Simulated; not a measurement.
Pb2O: convergence with k mesh

Input of the first run (k mesh 2 × 2 × 2); the others differ in this setting and in those tied to it:

File input.yaml:

```yaml
crystal:
  lattice:
    - [5.38, 0.0, 0.0]
    - [0.0, 5.38, 0.0]
    - [0.0, 0.0, 5.38]
  atoms:
    - { symbol: Pb, position: [0.737886, 0.261976, 0.754375] }
    - { symbol: Pb, position: [0.258309, 0.748504, 0.746881] }
    - { symbol: Pb, position: [0.747864, 0.750824, 0.252545] }
    - { symbol: Pb, position: [0.252995, 0.246893, 0.254714] }
    - { symbol: O, position: [0.496074, 0.494393, 0.506588] }
    - { symbol: O, position: [-0.005627, 0.000744, -0.00063] }
hamiltonian:
  xc: pbe
  pseudopotentials: { kind: nc, accuracy: standard }
kpoints:
  mp_grid: { grid: [2, 2, 2] }
scf:
  occupations: { method: gaussian, width: 0.05 }
output:
  forces: true
  stress: true
  eigenvalues: true
```

Potentials or basis: PseudoDojo standard (PBE files).

Command:

```sh
$ dft run input.yaml --threads 2 --pin off --max-ram 5632MiB --backend cpu --events-out ev --progress --plain --runs-dir out
```

The cell isn't the ideal one: atoms moved at random, drawn with an rms of 0.05 Å.

Hardware: 2 threads of Arm Neoverse V1 (shared host).

```
   k mesh  energy less the tightest run, at zero smearing (meV/atom)  pressure (GPa)  largest force (eV/Å)  gap on the mesh (eV)  SCF cycles  CPU time (s)  peak memory (GiB)
2 × 2 × 2                                                      32.18            2.96                 0.855                 0.000          10            12               0.71
3 × 3 × 3                                                      36.02            3.72                 0.707                 0.263          10            37                0.7
4 × 4 × 4                                                      -6.90            2.82                 0.828                 0.000          10            89               0.94
5 × 5 × 5                                                      10.20            2.97                 0.784                 0.000          10           180                1.2
6 × 6 × 6                                                      -3.38            2.90                 0.807                 0.000          10           300                1.8
7 × 7 × 7                                                       2.12            2.84                 0.811                 0.000          10           470                2.4
8 × 8 × 8                                                       0.00            2.93                 0.807                 0.000          10           720                3.4
```

Against the tightest run, the pressure stays within 0.1 GPa from 5 × 5 × 5 on; the largest force stays within 0.005 eV/Å from 6 × 6 × 6 on; the gap on the mesh stays within 0.01 eV from 4 × 4 × 4 on. Not settled before the last step: the energy (to 1 meV/atom). Meshes of other sizes hit other points, so gaps and Fermi surfaces needn't settle smoothly. The tightest run that finished is the yardstick and may itself not be fully converged.

The run has no spin-orbit coupling, so splittings on Pb are missing.
